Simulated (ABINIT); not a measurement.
Here is an ABINIT 10.8.3 (patched build) calculation.

The input run.abi:

```
# Datasets: ground state, then fixed potential
ndtset 2

# Pseudopotentials
pp_dirpath "./"
pseudos "In.LDA_PW-JTH.xml, Ga.LDA_PW-JTH.xml, P.LDA_PW-JTH.xml"

# Structure
acell 3*1.0 Angstrom
rprim
     2.0273717651     1.1705036343     6.6343427726
    -2.0273717651     1.1705036343     6.6343427726
     0.0000000000    -2.3410072687     6.6343427726
ntypat 3
znucl 49 31 15
natom 4
typat 1 2 3 3
xred
     0.4997530000     0.4997530000     0.4997530000
     0.9997810000     0.9997810000     0.9997810000
     0.3700420000     0.3700420000     0.3700420000
     0.8804250000     0.8804250000     0.8804250000

# Plane-wave basis
ecut 26.0
pawecutdg 48.0

# Exchange and correlation
ixc -208012
usekden 1
pawxcdev 0

# Bands and occupations
occopt 3
tsmear 0.05 eV

# SCF cycle
nstep 100
diemix 0.3
optforces 0
optstress 0

# Output
iomode 3
prtwf 0
prteig 0
prtebands 0
prtden1 1
prtkden1 1

# Dataset 1
kptopt1 1
ngkpt1 4 4 4
nshiftk1 1
shiftk1 0.0 0.0 0.0
nband1 22
tolvrs1 1.0e-7

# Dataset 2: bands along G-L-B1
iscf2 -2
getden2 1
getkden2 1
nband2 28
nbdbuf2 4
tolwfr2 1.0e-11
kptopt2 -2
ndivsm2 6
prteig2 1
prtvol2 -3
kptbounds2
     0.0000000000     0.0000000000     0.0000000000
     0.5000000000     0.0000000000     0.0000000000
     0.5000000000     0.1874185951    -0.1874185951
```

Potentials or basis: JTH PAW LDA v2.0.

Launch:

```sh
$ abinit run.abi > log 2>&1
```

(1) Predict the band gap on the k mesh.

(2) Estimate the band gap along the path.

Answers

(1) 1.49 eV, direct.

(2) 1.49 eV, direct.

Caveat: the k mesh is coarse (spacing up to 0.45 Å⁻¹), so the values aren't converged; the constant c of TB-mBJ comes from the pseudo density here, which moves gaps by up to 0.3 eV between sets of potentials; spin-orbit coupling is left out, which moves the levels of the heavy elements.

Run time: a run of the TB-mBJ band structure behind this (4 atoms in its input) took 39 min of wall time on one thread of Intel Xeon Platinum 8259CL (Skylake/Cascade Lake). The host was shared with other jobs, which can slow a run.
